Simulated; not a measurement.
# LaTl₃: frozen-core PAW against all-electron methods

```
CELL_PARAMETERS angstrom
4.79900 0.00000 0.00000
0.00000 4.79900 0.00000
0.00000 0.00000 4.79900
ATOMIC_POSITIONS crystal
La 0.00000 0.00000 0.00000
Tl 0.00000 0.50000 0.50000
Tl 0.50000 0.00000 0.50000
Tl 0.50000 0.50000 0.00000
```

Atoms are numbered in the order listed.

The conventional cell has a = 4.799 Å, b = 4.799 Å, c = 4.799 Å, α = 90.00°, β = 90.00°, γ = 90.00°. Around La (atom 1) lie 12 Tl at 3.39 Å. Around Tl (atom 2) lie 4 La at 3.39 Å and 8 Tl at 3.39 Å.

The cell is COD entry 1538104, as deposited and not checked against the literature; nothing was relaxed.

Spin–orbit coupling is left out, though it moves levels of the heavy atoms by tenths of an eV or more.

All numbers are computed: DFT, PBE, PAW with the program's default frozen-core files, scalar-relativistic; DFT, PBE, all-electron PAW with datasets made for the crystal, scalar-relativistic; DFT, PBE, all-electron LAPW, scalar-relativistic.

For PAW: a Γ-centred 9×9×9 k mesh, Fermi–Dirac smearing of 0.08 eV, cutoff 420 eV, no spin polarisation. The crystal-made all-electron datasets (AE datasets) take a cutoff of 260 eV at this cell. LAPW targets a basis error of 1 meV/atom. The runs share mesh, smearing and spin set-up. Plane-wave (PAW) pressures include the program's estimate of the Pulay term.

Stress and pressure are positive in compression.

Spin–orbit coupling is left out, which moves gradients at and beside heavy atoms by some per cent and at worst by a factor of two.

In a metal, gradients converge slowly with the k mesh: the values move by tens of per cent from one mesh to another, at times in sign, so only the comparison on one mesh counts.

Levels count from the Fermi level.

| quantity | PAW | AE datasets | LAPW |
| --- | --- | --- | --- |
| pressure (GPa) | 3.37 | 3.39 | 3.39 |
| highest filled level at M (eV) | -0.222 | -0.223 | -0.223 |
| lowest empty level at M (eV) | 1.089 | 1.088 | 1.088 |
| highest filled level at Γ (eV) | -0.945 | -0.945 | -0.945 |
| lowest empty level at Γ (eV) | ? | 1.432 | 1.432 |
| highest filled level at R (eV) | -1.263 | -1.264 | -1.264 |
| lowest empty level at R (eV) | ? | 1.828 | 1.828 |
| field gradient Vzz at Tl2 (10²¹ V/m²) | 26.21 | 26.14 | – |

(1) What belongs in the row "lowest empty level at Γ (eV)", column "PAW"?

(2) What belongs in the row "lowest empty level at R (eV)", column "PAW"?

Answers

(1) 1.415.

(2) 1.806.

Time and hardware: 3 timed runs behind this (inputs of 4 atoms) needed 18 to 53 s of wall time each, on one thread (processor not recorded). The program was a development build.
